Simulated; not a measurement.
ZrS:

```
CELL_PARAMETERS angstrom
0.00000 2.62500 2.62500
2.62500 0.00000 2.62500
2.62500 2.62500 0.00000
ATOMIC_POSITIONS crystal
Zr 0.00000 0.00000 0.00000
S 0.50000 0.50000 0.50000
```

* Program: an electronic-structure code
* Task: single point
* Functional: PBE
* Potentials or basis: all-electron LAPW, scalar-relativistic
* Cutoff: 212 eV (chosen from the basis error)
* Basis error allowed: 0.001 eV/atom
* k mesh: 9 × 9 × 9
* Occupations: fermi-dirac, width 0.05 eV
* Spin: no spin polarisation

On this cell: pressure -1.6 GPa; largest force zero by symmetry; band gap on the k mesh none (metal or under the smearing width).

The same run follows on a disturbed copy (atoms moved at random, drawn with an rms of 0.05 Å):

```
Zr S
1.0
     0.00000    2.62500    2.62500
     2.62500    0.00000    2.62500
     2.62500    2.62500    0.00000
Zr S
1 1
Direct
  0.00583 0.01484 0.98519
  0.50220 0.49260 0.49429
```

Q: What does the disturbed cell give?

A: The energy (extrapolated to zero smearing) moves by +6.8 meV/atom; pressure -1.3 GPa; largest force 0.363 eV/Å; band gap on the k mesh none (metal or under the smearing width).

Forces in eV/Å, atoms in the order of the input:
```
Zr  -0.155  0.063 -0.322
S    0.155 -0.063  0.322
```

Stress tensor (GPa, compression positive):
```
-1.47  0.03 -0.13
 0.03 -1.69  0.05
-0.13  0.05 -0.66
```

Run times: of two timed runs behind this (PBE single point; inputs of 2 atoms), the shorter took 7.7 s of wall time and the longer 1.9 min, on one thread of Arm Neoverse V1. Launch command: `dft run input.yaml --threads 1 --pin off --max-ram 2560MiB --backend cpu --events-out ev --progress --plain --runs-dir out`. The hosts were shared, so the times are rough. The program was a development build.
